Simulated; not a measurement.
# InTe: one crystal by all-electron and frozen-core methods, part 2 of 2

Does the method matter for InTe? The same cell, functional and mesh are run with full-potential LAPW, frozen-core PAW and all-electron PAW on datasets made for the crystal.

DFT PBEsol; a Materials Project cell. «Crystal datasets» are all-electron PAW datasets made for this crystal.

### 3 Frozen-core PAW

File input.yaml:

```yaml
crystal:
  lattice:
    - [3.882356, 0.0, 0.0]
    - [0.0, 3.882356, 0.0]
    - [0.0, 0.0, 3.882356]
  atoms:
    - { symbol: In, position: [0.0, 0.0, 0.0] }
    - { symbol: Te, position: [0.5, 0.5, 0.5] }
kpoints:
  mp_grid: { grid: [11, 11, 11] }
  band_path:
    path:
      - [0.0, 0.0, 0.0]
      - [0.0, 0.5, 0.0]
      - [0.5, 0.5, 0.0]
      - [0.0, 0.0, 0.0]
      - [0.5, 0.5, 0.5]
      - [0.0, 0.5, 0.0]
      - [0.5, 0.5, 0.5]
      - [0.5, 0.5, 0.0]
    npoints: 14
scf:
  occupations: { method: fermi_dirac, width: 0.05 }
hamiltonian:
  xc: pbesol
  pseudopotentials: { kind: paw }
output:
  forces: true
  stress: true
  eigenvalues: true
  efg: { contact_densities: true }
  populations: true
  bader: true
  dos: { projected: true, de: 0.2, e_range: [-14, 8] }
  write_density: true
  write_potential: true
  elf: true
  volumetric_format: npy
```

On the command line:

```
dft run input.yaml --threads 1 --pin off --max-ram 2048MiB --backend cpu --events-out ev --progress --plain --runs-dir out
```

The program printed:

```text
In, Te: output.efg is read without spin–orbit coupling, which moves field gradients at and beside such atoms by some per cent and up to a factor of two; PAW files take it under magnetization.noncollinear and magnetization.spin_orbit
Engine: dft
Pseudopotentials: kind: paw
Pseudopotential: In, paw, valence charge 13, recommended cutoff 420 eV (normal)
Pseudopotential: Te, paw, valence charge 16, recommended cutoff 420 eV (normal)
Functional definition: PBEsol
  exchange = pbesol_x
  correlation = pbesol_c
Crystal: 2 atoms, lattice volume = 58.518 Å³
Basis set: ecut = 420 eV, 1189 PW (Γ), exchange–correlation on 54×54×54 points (8 copies of the dense FFT grid, shifted against one another)
Bands: 19, of which v1, the nominal top of the filled ones, is band 15 counted from 1 (14 counted from 0)
Symmetry: 48 space group operations
Space group: Pm-3m (ITA 221), of the structure as read, at distance tolerance 3.9e-5 Å
k-points: 56 of 1331
Non-local potential: In, projectors of the file, l = 0: 2, l = 1: 2, l = 2: 2, l = 3: 2
Non-local potential: Te, projectors of the file, l = 0: 2, l = 1: 2, l = 2: 2, l = 3: 2
PAW form: soft (Blöchl's): semilocal exchange-correlation on the pseudo side does not see the compensation charge
PAW frozen core: In, regenerated for the run's functional, and the local potential with it (the file was generated under x = pbe(κ = 0.804, μ = 0.2195149727645171), c = pbe(β = 0.06672455060314922))
PAW frozen core: Te, regenerated for the run's functional, and the local potential with it (the file was generated under x = pbe(κ = 0.804, μ = 0.2195149727645171), c = pbe(β = 0.06672455060314922))
PAW one-centre angular grid: In, 590 points (default); XC on 64 Gauss nodes
PAW one-centre angular grid: Te, 590 points (default); XC on 64 Gauss nodes
Initial density: superposition of atomic densities (neutral atoms: chi_scale 0, normalization atom), corrected by the library's trained network
Initial wavefunctions: pseudopotential atomic-orbital guess
Functional: x = pbesol(κ = 0.804, μ = 0.12345679012345678), c = pbesol(β = 0.046)
SCF iter   1: F=—  HF=-12427.075198 eV  |F-HF|=—  |Δ(HF+E_count)|=         —  Δρ=2.63e-3  dr2=3.58e-3  ethr=1.77e-3  ⟨swp⟩=6.3  Hψ=5527  notcnv=0
preconditioner: auto → Kerker (q_TF=auto, 2.427 Å⁻¹)  [metal: Δε(μ)=0.033 eV  Ē_g=13.909 eV  σ=0.050 eV  W_gap=0.16  n_scr=18 (ndim 8)  ℏωp=21.2 eV  f_vac=0.000  D(μ)=1.55/eV (n_scr^D=6)]
SCF iter   2: F=—  HF=-12427.072369 eV  |F-HF|=—  |Δ(HF+E_count)|=   2.83e-3  Δρ=1.35e-3  dr2=1.00e-3  ethr=1.23e-5  ⟨swp⟩=2.1  Hψ=1942  notcnv=0
SCF iter   3: F=—  HF=-12427.072079 eV  |F-HF|=—  |Δ(HF+E_count)|=   2.90e-4  Δρ=3.42e-4  dr2=4.86e-5  ethr=3.45e-6  ⟨swp⟩=2.8  Hψ=1910  notcnv=0
SCF iter   4: F=—  HF=-12427.072077 eV  |F-HF|=—  |Δ(HF+E_count)|=   2.36e-6  Δρ=1.37e-4  dr2=1.53e-5  ethr=1.67e-7  ⟨swp⟩=2.0  Hψ=1863  notcnv=0
SCF iter   5: F=—  HF=-12427.072074 eV  |F-HF|=—  |Δ(HF+E_count)|=   2.54e-6  Δρ=7.21e-5  dr2=3.62e-6  ethr=5.29e-8  ⟨swp⟩=2.0  Hψ=1702  notcnv=0
SCF iter   6: F=—  HF=-12427.072073 eV  |F-HF|=—  |Δ(HF+E_count)|=   1.04e-6  Δρ=2.08e-5  dr2=2.93e-7  ethr=1.25e-8  ⟨swp⟩=2.5  Hψ=1568  notcnv=0
SCF iter   7: F=-12427.072073 eV  HF=-12427.072073 eV  |F-HF|=1.42e-8  |Δ(HF+E_count)|=   1.34e-7  Δρ=5.00e-6  dr2=1.31e-8  ethr=3.45e-10  ⟨swp⟩=10.0  Hψ=8035  notcnv=0
SCF 1 converged in 7 iterations: F = -12427.072073 eV  dr2 = 1.31e-8
NSCF: frozen V_eff on 99 k-points
SCF converged after 7 iterations
Free energy (F): -12427.072073 eV
Harris-Foulkes:  -12427.072073 eV  (|F-HF|=1.42e-8)
Internal energy: -12427.059911 eV  (E = F + TS)
E sigma→0 (E₀):  -12427.065992 eV
Entropy (-TS):   -0.012162 eV (-6.081 meV/atom)
Fermi energy:    9.337525 eV
--- Per-component energies (eV) ---
  E_band       = -277.219659
  E_kinetic    = 420.764364
  E_local      = -2225.587272  (includes V_loc(G=0)·N_el)
  E_nonlocal   = 59.825017
  E_hartree    = 1174.830045
  E_xc         = -336.903485
  E_vxc        = -203.814282  (∫ρ·V_xc dr)
  E_paw        = -8665.679065  (= ΣΔE_a)
  E_vpaw       = -678.075038  (= ΣTr[D̂ρ^β])
  E_aug_tail   = -0.000174  (compensation charges beyond the density's cutoff)
  E_ewald      = -2854.920059
  E_core_change = 0.610718  (= ΣΔE_core)
  E_smearing   = -0.012162  (= −TS)
  E_closure    = 0.000000  (closes the sum)
  Σ components = -12427.072073   (vs F -12427.072073, Δ=0.00e0)
--- Forces (eV/Å), atoms counted from 1 ---
  atom   1  In    -0.00000000    -0.00000000     0.00000000
  atom   2  Te     0.00000000    -0.00000000     0.00000000
  max |Σ_I F_I| component: 8.81e-30 eV/Å
--- Stress (GPa, compression-positive) ---
       -2.682659       0.000000       0.000000
        0.000000      -2.682659       0.000000
        0.000000       0.000000      -2.682659
  P = ⅓ Tr σ = -2.6827 GPa (-26.827 kbar)
--- PAW observables at the nuclei: V_zz in 10²¹ V/m², potentials from the cell's mean, atoms counted from 1 ---
  atom   1  In V_zz =    -0.000000   η = 0.0000   by run symmetry: forbidden
            electrostatic potential = -7938.934346 V   contact ρ = 1131439.175660 e/Å³
  atom   2  Te V_zz =    -0.000000   η = 0.0000   by run symmetry: forbidden
            electrostatic potential = -8648.936904 V   contact ρ = 1466683.117666 e/Å³
--- Band table (eV; the first three rows and the last of 56) ---
  k-point 0: bands = ["-27.1607", "-27.1607", "-27.1561", "-27.1561", "-27.1561", "-4.9246", "-4.9246", "-4.8318", "-4.8318", "-4.8318", "-2.6743", "6.1093", "8.1046", "8.1046", "8.1046", "13.5523", "13.5523", "16.5248", "16.5248"]
  k-point 1: bands = ["-27.1607", "-27.1603", "-27.1561", "-27.1561", "-27.1560", "-4.9241", "-4.9181", "-4.8346", "-4.8346", "-4.8316", "-2.6162", "5.7178", "8.1767", "8.1767", "8.2739", "13.6167", "13.9375", "16.1376", "16.2314"]
  k-point 2: bands = ["-27.1607", "-27.1590", "-27.1564", "-27.1564", "-27.1560", "-4.9229", "-4.9008", "-4.8424", "-4.8424", "-4.8311", "-2.4493", "4.8702", "8.3846", "8.3846", "8.6279", "13.8085", "14.3045", "15.4901", "15.4901"]
  k-point 55: bands = ["-27.1587", "-27.1587", "-27.1587", "-27.1519", "-27.1519", "-4.9121", "-4.9092", "-4.9092", "-4.7893", "-4.7893", "-0.4613", "6.4132", "6.7289", "6.7289", "6.9996", "9.4372", "9.4372", "9.8919", "23.2967"]
--- Löwdin populations: 2 sites ---
  site symbol       q [e]
     0     In     13.0435
     1     Te     15.8922
  spilling = 0.002217 (of n_electrons = 29.000000)
--- Bader charges: 2 sites ---
  site symbol  charge [e]  shift [e]
     0     In      0.5270     0.0000
     1     Te     -0.5270     0.0000
  estimated error of the sums over rays = 3.6e-4 e
```

Run time: 13 s. Hardware: 1 thread of Arm Neoverse V2, shared host.

In short: pressure -2.68 GPa; no gap.

| atom | Bader charge (e) | basin volume (Å³) |
| --- | --- | --- |
| In1 | +0.53 | 24.37 |
| Te2 | -0.53 | 34.15 |

Density in a lattice plane of the grid's cell (edges 3.88 and 3.88 Å, at 0.000 of the third edge), which holds In.

Values in e/Å³, 12 rows by 12 columns:
```
 8.42  5.61  1.96  0.43  0.15  0.07  0.05  0.07  0.15  0.43  1.96  5.61
 2.85  1.96  0.78  0.26  0.12  0.07  0.06  0.07  0.12  0.26  0.78  1.96
 0.54  0.43  0.26  0.14  0.09  0.07  0.06  0.07  0.09  0.14  0.26  0.43
 0.17  0.15  0.12  0.09  0.08  0.07  0.07  0.07  0.08  0.09  0.12  0.15
 0.07  0.07  0.07  0.07  0.07  0.07  0.08  0.07  0.07  0.07  0.07  0.07
 0.05  0.05  0.06  0.06  0.07  0.08  0.08  0.08  0.07  0.06  0.06  0.05
 0.07  0.07  0.07  0.07  0.07  0.07  0.08  0.07  0.07  0.07  0.07  0.07
 0.17  0.15  0.12  0.09  0.08  0.07  0.07  0.07  0.08  0.09  0.12  0.15
 0.54  0.43  0.26  0.14  0.09  0.07  0.06  0.07  0.09  0.14  0.26  0.43
 2.85  1.96  0.78  0.26  0.12  0.07  0.06  0.07  0.12  0.26  0.78  1.96
 8.42  5.61  1.96  0.43  0.15  0.07  0.05  0.07  0.15  0.43  1.96  5.61
12.94  8.42  2.85  0.54  0.17  0.07  0.05  0.07  0.17  0.54  2.85  8.42
```
Columns run along the first of these edges and rows up along the second, over one cell in 12 and 12 even steps from the bottom left corner. Atoms in the plane (fractional): In at (0.00, 0.00).

ELF in the same plane.

Ten even steps from ' ' (0.00) to '@' (0.30):
```
      --**@@@@%%##**==::::::==**##%%@@@@**--    
    ::++%%@@%%####++==::::::==++####%%@@%%++::  
==++##%%@@@@####**++--::::::--++**####@@@@%%##++
@@@@@@@@@@%%####**++----::----++**####%%@@@@@@@@
@@@@%%%%######**++==----------==++**######%%%%@@
############**++====----------====++**##########
######****++++====--------------====++++****####
++============----------------------============
::::::::----------------------------------::::::
::::::::::::--------------------------::::::::::
::::::::----------------------------------::::::
++============----------------------============
######****++++====--------------====++++****####
############**++====----------====++**##########
@@@@%%%%######**++==----------==++**######%%%%@@
@@@@@@@@@@%%####**++----::----++**####%%@@@@@@@@
==++##%%@@@@####**++--::::::--++**####@@@@%%##++
    ::++%%@@%%####++==::::::==++####%%@@%%++::  
      --**@@@@%%##**==::::::==**##%%@@@@**--    
      ::**@@@@%%##**==::::::==**##%%@@@@**::    
```
Columns run along the first of these edges and rows up along the second, over one cell in 24 and 20 even steps from the bottom left corner. Atoms in the plane (fractional): In at (0.00, 0.00).

Both are smooth fields of the valence electrons: close to the nuclei they are not physical.

Outside the cores ELF peaks at 0.63 beside Te, off the lines to its neighbours, 1.2 Å from Te.

### 4 All-electron PAW on datasets made for the crystal

input.yaml: that of step 3 with these lines changed.

```diff
@@ -20,3 +20,3 @@
       - [0.5, 0.5, 0.0]
-    npoints: 14
+    npoints: 8
 scf:
@@ -25,3 +25,3 @@
   xc: pbesol
-  pseudopotentials: { kind: paw }
+  pseudopotentials: { kind: all_electron, datasets: crystal }
 output:
@@ -31,8 +31 @@
   efg: { contact_densities: true }
-  populations: true
-  bader: true
-  dos: { projected: true, de: 0.2, e_range: [-14, 8] }
-  write_density: true
-  write_potential: true
-  elf: true
-  volumetric_format: npy
```

On the command line:

```
dft run input.yaml --threads 1 --pin off --max-ram 2048MiB --backend cpu --events-out ev --progress --plain --runs-dir out
```

The program printed, cut to the lines that bear on the results:

```text
[...]
In, Te: output.efg is read without spin–orbit coupling, which moves field gradients at and beside such atoms by some per cent and up to a factor of two; PAW files take it under magnetization.noncollinear and magnetization.spin_orbit
[...]
Pseudopotentials: kind: all_electron
Pseudopotential: In, paw, valence charge 13, recommended cutoff 240 eV (normal), Koelling and Harmon's equation, gaussian nucleus
Pseudopotential: Te, paw, valence charge 16, recommended cutoff 240 eV (normal), Koelling and Harmon's equation, gaussian nucleus
Functional definition: PBEsol
[...]
Crystal: 2 atoms, lattice volume = 58.518 Å³
Basis set: ecut = 240 eV, 485 PW (Γ), exchange–correlation on 40×40×40 points (8 copies of the dense FFT grid, shifted against one another)
Bands: 14, of which v1, the nominal top of the filled ones, is band 10 counted from 1 (9 counted from 0)
[...]
  atom   1  In    -0.00000000     0.00000000    -0.00000000
  atom   2  Te     0.00000000     0.00000000    -0.00000000
[...]
--- Stress (GPa, compression-positive) ---
       -2.676856       0.000000       0.000000
        0.000000      -2.676856       0.000000
        0.000000       0.000000      -2.676856
  P = ⅓ Tr σ = -2.6769 GPa (-26.769 kbar)
  It holds what live shells' own plane waves past their cutoff add
--- PAW observables at the nuclei: V_zz in 10²¹ V/m², potentials from the cell's mean, atoms counted from 1 ---
  atom   1  In V_zz =    +0.000000   η = 0.0000   by run symmetry: forbidden
            electrostatic potential = -7937.002643 V   contact ρ = 1131369.279023 e/Å³
  atom   2  Te V_zz =    -0.000000   η = 0.0000   by run symmetry: forbidden
            electrostatic potential = -8646.972238 V   contact ρ = 1466509.176345 e/Å³
--- Band table (eV; the first three rows and the last of 56) ---
  k-point 0: bands = ["-2.2910", "-2.2910", "-2.1984", "-2.1984", "-2.1984", "-0.0409", "8.7431", "10.7376", "10.7376", "10.7376", "16.1847", "16.1847", "19.1599"]
[...]
```

Wall time 9.6 s (1 thread of Arm Neoverse V2, shared host).

Result: pressure -2.68 GPa; no gap.

| atom | contact density (e/Å³) |
| --- | --- |
| In1 | 1131369 |
| Te2 | 1466509 |

### 5 Comparison

| method | pressure (GPa) | SCF cycles, all passes |
| --- | --- | --- |
| LAPW | -2.68 | 9 |
| PAW | -2.68 | 7 |
| crystal datasets | -2.68 | 8 |

### 6 Results

What follows sums up all 2 parts.

```
           quantity                                              value
           pressure  LAPW -2.68, PAW -2.68, crystal datasets -2.68 GPa
         gap (LAPW)                                               none
Bader charges (PAW)                             In1 +0.53, Te2 -0.53 e
  highest ELF (PAW)                               0.63, 1.24 Å from Te
```

**Reading.** The pressure of -2.7 GPa pushes the cell to shrink, with the atoms held in place. With 45 electrons in the bands of a cell, and no spin, a band must be partly filled: it is a metal at this level. Te 5p carries the largest share, 74 %, of the projected states within 0.3 eV of the Fermi level. The projection holds only the free atom's occupied shells (In 5s, In 5p, Te 5s, Te 5p in this range). In pressure, PAW differs from LAPW by less than 0.01 GPa. LAPW took about 2 times as long as PAW (26 s against 13 s, on a shared host and with the outputs that each input asks for). Spin-orbit coupling is left out, though the cell holds Te; in elements this heavy it can shift bands and gaps by tenths of an eV.
